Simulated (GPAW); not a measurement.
# Te2Pt (Moncheite) (P-3m1) in GPAW: a series of runs, part 2 of 2

GPAW 26.7.0.

## Step 3: Phonons, PBEsol

This run uses another cell than the first one, of 23.18 Å³/atom, 0.960 times its volume.

Contents of run.py:

```python
import json
import numpy as np
from ase import Atoms
from ase.constraints import FixSymmetry
from ase.io import read, write
from ase.optimize import BFGS
from phonopy import Phonopy
from phonopy.structure.atoms import PhonopyAtoms
from gpaw import GPAW, PW, setup_paths

setup_paths.insert(0, '.')

atoms = read('Te2Pt.xyz')

calc = GPAW(mode=PW(510),
            xc='PBEsol',
            kpts={'size': (7, 7, 5), 'gamma': True},
            occupations={'name': 'fermi-dirac', 'width': 0.05},
            nbands=26,
            convergence={'density': 1e-06, 'eigenstates': 1e-09},
            maxiter=150,
            txt='gpaw.txt')
atoms.calc = calc
atoms.set_constraint(FixSymmetry(atoms))
BFGS(atoms, trajectory='relax.traj', logfile='-').run(fmax=0.005, steps=40)
atoms.set_constraint()
energy = atoms.get_potential_energy()
forces = atoms.get_forces()
stress = atoms.get_stress()
calc.write('gs.gpw')
write('result.traj', atoms)
print('Cell:', atoms.cell.cellpar().round(4))
print(atoms.get_scaled_positions().round(5))

def force_constants(scale):
    unit = PhonopyAtoms(symbols=atoms.get_chemical_symbols(), cell=atoms.cell[:] * scale**(1 / 3),
                        scaled_positions=atoms.get_scaled_positions())
    ph = Phonopy(unit, supercell_matrix=np.diag([1, 1, 1]), primitive_matrix=np.eye(3), symprec=1e-4)
    ph.generate_displacements(distance=0.03)
    forces = []
    for i, sc in enumerate(ph.supercells_with_displacements):
        a = Atoms(sc.symbols, cell=sc.cell, scaled_positions=sc.scaled_positions, pbc=True)
        c = GPAW(mode=PW(510),
                 xc='PBEsol',
                 kpts={'size': (7, 7, 5), 'gamma': True},
                 occupations={'name': 'fermi-dirac', 'width': 0.05},
                 nbands=26,
                 convergence={'density': 1e-06, 'eigenstates': 1e-09},
                 maxiter=150,
                 txt=f'disp-{scale:.3f}-{i:02d}.txt')
        a.calc = c
        f = a.get_forces()
        forces.append(f - f.mean(axis=0))
        print(f'displacement {i}: drift', f.mean(axis=0).round(5), flush=True)
    ph.forces = forces
    ph.produce_force_constants()
    ph.symmetrize_force_constants()
    return ph

qpoints = [[0.0, 0.0, 0.0]]
results = {}
for scale in [1.0]:
    ph = force_constants(scale)
    ph.run_qpoints(qpoints)
    nu = ph.qpoints.frequencies * 33.35641  # THz to cm^-1
    results[f'{scale:.3f}'] = nu.tolist()
    for qp, f in zip(qpoints, nu):
        print(scale, np.round(qp, 4), f.round(2))
json.dump(results, open('phonons.json', 'w'))
```

Contents of Te2Pt.xyz:

```xyz
3
Lattice="3.9558041672 0.0000000000 0.0000000000 -1.9779020836 3.4258269012 0.0000000000 0.0000000000 0.0000000000 5.1307075994" Properties=species:S:1:pos:R:3 pbc="T T T"
Pt     0.0000000000      0.0000000000      0.0000000000
Te     1.9779020838      1.1419423003      3.8480306996
Te    -0.0000000002      2.2838846009      1.2826768998
```

Potentials or basis: PAW data sets generated in the run's folder for this functional, pw.

Run with:

```console
$ gpaw-setup -f PBEsol Pt Te
$ OMP_NUM_THREADS=1 python run.py
```

gpaw.txt:

```text
__  _  _
 | _ |_)|_||  |
 |__||  | ||/\| - 26.7.0

Input parameters:
  mode=PW(ecut=510.0),
  convergence={'density': 1e-06, 'eigenstates': 1e-09},
  kpts=MonkhorstPack(size=(7, 7, 5), gamma=True),
  maxiter=150,
  nbands=26,
  occupations=Occupations(name='fermi-dirac', width=0.05),
  xc=XC(name='PBEsol')

Diagonalizing LCAO Hamiltonian
Converting LCAO to pw mode

             Te

         Te

       Pt
[... 8 lines left out ...]
Unit cell  # Å
| periodic |         x |        y |        z |  lengths |     angles |
|----------|-----------|----------|----------|----------|------------|
|      yes |  3.955804 | 0.000000 | 0.000000 | 3.955804 |  90.000000 |
|      yes | -1.977902 | 3.425827 | 0.000000 | 3.955804 |  90.000000 |
|      yes |  0.000000 | 0.000000 | 5.130708 | 5.130708 | 120.000000 |

Number of symmetries: 12
Symmetry operations  # r_c * U_cc + t_c -> r_c
|    | kind |            matrix            |
|----|------|------------------------------|
|  0 |  σ   |  1, 1, 0,  0,-1, 0,  0, 0, 1 |
|  1 |  S6  |  1, 1, 0, -1, 0, 0,  0, 0,-1 |
|  2 |  E   |  1, 0, 0,  0, 1, 0,  0, 0, 1 |
|  3 |  C2  |  1, 0, 0, -1,-1, 0,  0, 0,-1 |
|  4 |  C2  |  0, 1, 0,  1, 0, 0,  0, 0,-1 |
|  5 |  C3  |  0, 1, 0, -1,-1, 0,  0, 0, 1 |
|  6 |  S6  |  0,-1, 0,  1, 1, 0,  0, 0,-1 |
|  7 |  σ   |  0,-1, 0, -1, 0, 0,  0, 0, 1 |
|  8 |  σ   | -1, 0, 0,  1, 1, 0,  0, 0, 1 |
|  9 |  i   | -1, 0, 0,  0,-1, 0,  0, 0,-1 |
| 10 |  C3  | -1,-1, 0,  1, 0, 0,  0, 0, 1 |
| 11 |  C2  | -1,-1, 0,  0, 1, 0,  0, 0,-1 |

BZ-sampling:
  Number of BZ points: 245
[... 139 lines left out ...]
|iter:   8| |  -15.587180c| -6.32 | -3.84 |
|iter:   9| |  -15.587180c| -7.70 | -4.50 |
|iter:  10| |  -15.587179c| -8.27 | -4.87 |
|iter:  11| |  -15.587179c| -9.26c| -5.89 |
|iter:  12| |  -15.587179c| -9.99c| -6.81c|

Converged in 12 steps
Energy contributions relative to reference atoms: (reference = -869659.408158)

Energy contributions:
  Kinetic:          22.154443
  Coulomb:         -20.385600
  Zero:             -0.464305
  External:          0.000000
  Xc:              -16.884690
  Entropy:          -0.014054
  Spinorbit:         0.000000
  ----------------------------
  Free energy:     -15.594206
  Extrapolated:    -15.587179
[... 120 lines left out ...]
No gap
No difference between direct/indirect transitions

Forces  # eV/Ang
|       x |       y |        z |
|---------|---------|----------|
| 0.00000 | 0.00000 |  0.00000 |  # Pt   0
| 0.00000 | 0.00000 | -0.95014 |  # Te   1
| 0.00000 | 0.00000 |  0.95014 |  # Te   2

             Te
[... 118 lines left out ...]
SCF iterations
|iter     | |      energy | eigst |  dens |
|---------|-|-------------|-------|-------|
|iter:   1| |  -15.696650c| -3.54 |       |
|iter:   2| |  -15.696585c| -5.86 | -3.02 |
|iter:   3| |  -15.696480c| -5.94 | -3.10 |
|iter:   4| |  -15.696468c| -6.08 | -3.35 |
|iter:   5| |  -15.696463c| -6.57 | -3.65 |
|iter:   6| |  -15.696461c| -7.26 | -3.98 |
|iter:   7| |  -15.696461c| -8.93 | -4.61 |
|iter:   8| |  -15.696461c| -9.49c| -4.98 |
|iter:   9| |  -15.696461c|-10.32c| -5.97 |
|iter:  10| |  -15.696461c|-11.15c| -6.44c|

Converged in 10 steps
Energy contributions relative to reference atoms: (reference = -869659.408158)

Energy contributions:
  Kinetic:          10.739950
  Coulomb:         -10.452680
  Zero:             -0.431680
  External:          0.000000
  Xc:              -15.544900
  Entropy:          -0.014304
  Spinorbit:         0.000000
  ----------------------------
  Free energy:     -15.703613
  Extrapolated:    -15.696461
[... 31 lines left out ...]
Forces  # eV/Ang
|        x |        y |        z |
|----------|----------|----------|
| -0.00000 | -0.00000 |  0.00000 |  # Pt   0
|  0.00000 |  0.00000 |  0.00233 |  # Te   1
| -0.00000 |  0.00000 | -0.00233 |  # Te   2

Stress tensor  # eV/Ang^3
|         x |         y |         z |
|-----------|-----------|-----------|
| -0.028036 | -0.000000 |  0.000000 |
| -0.000000 | -0.028036 |  0.000000 |
|  0.000000 |  0.000000 | -0.011476 |

# Writing to gs.gpw (mode='')
```

disp-1.000-00.txt:

```text
__  _  _
 | _ |_)|_||  |
 |__||  | ||/\| - 26.7.0

Input parameters:
  mode=PW(ecut=510.0),
  convergence={'density': 1e-06, 'eigenstates': 1e-09},
  kpts=MonkhorstPack(size=(7, 7, 5), gamma=True),
  maxiter=150,
  nbands=26,
[... 205 lines left out ...]
|          7 |         3.436 |     2.000 |
|          8 |         5.367 |     2.000 |
|          9 |         5.367 |     2.000 |
|         10 |         6.420 |     2.000 |
[... 8 lines left out ...]
|         19 |        15.359 |     0.000 |
|         20 |        18.763 |     0.000 |
|        ... |               |           |
|         25 |        19.616 |     0.000 |

No gap
No difference between direct/indirect transitions

Forces  # eV/Ang
|        x |        y |        z |
|----------|----------|----------|
| -0.23790 |  0.00024 | -0.26796 |  # Pt   0
|  0.11299 |  0.00177 |  0.13112 |  # Te   1
|  0.12488 | -0.00201 |  0.13682 |  # Te   2
```

What came out:

```yaml
Free_energy: -15.7036 eV
Pressure_after_relaxing: 3.6 GPa
Band_gap_on_the_k_mesh: none (metal or under the smearing width)
Highest_phonon_frequency_at_Γ: 179 cm⁻¹
```

Forces on the atoms (eV/Å):
```
Pt   0.000  0.000  0.000
Te   0.000  0.000  0.002
Te   0.000  0.000 -0.002
```

Final structure:
```xyz
3
Lattice="3.9558 0.0000 0.0000 -1.9779 3.4258 0.0000 0.0000 0.0000 5.1307" Properties=species:S:1:pos:R:3 pbc="T T T"
Pt    0.0000    0.0000    0.0000
Te    1.9779    1.1419    3.7536
Te    0.0000    2.2839    1.3771
```

Phonon frequencies in cm⁻¹ (negative: imaginary):
| q point | frequencies |
| --- | --- |
| (0.000, 0.000, 0.000) | 0 0 0 109 109 163 167 179 179 |

Caveat: the cell is more than 3 GPa from zero pressure, which shifts response properties; the cutoff is short for stress and forces, so pressures can be off by a GPa or more.
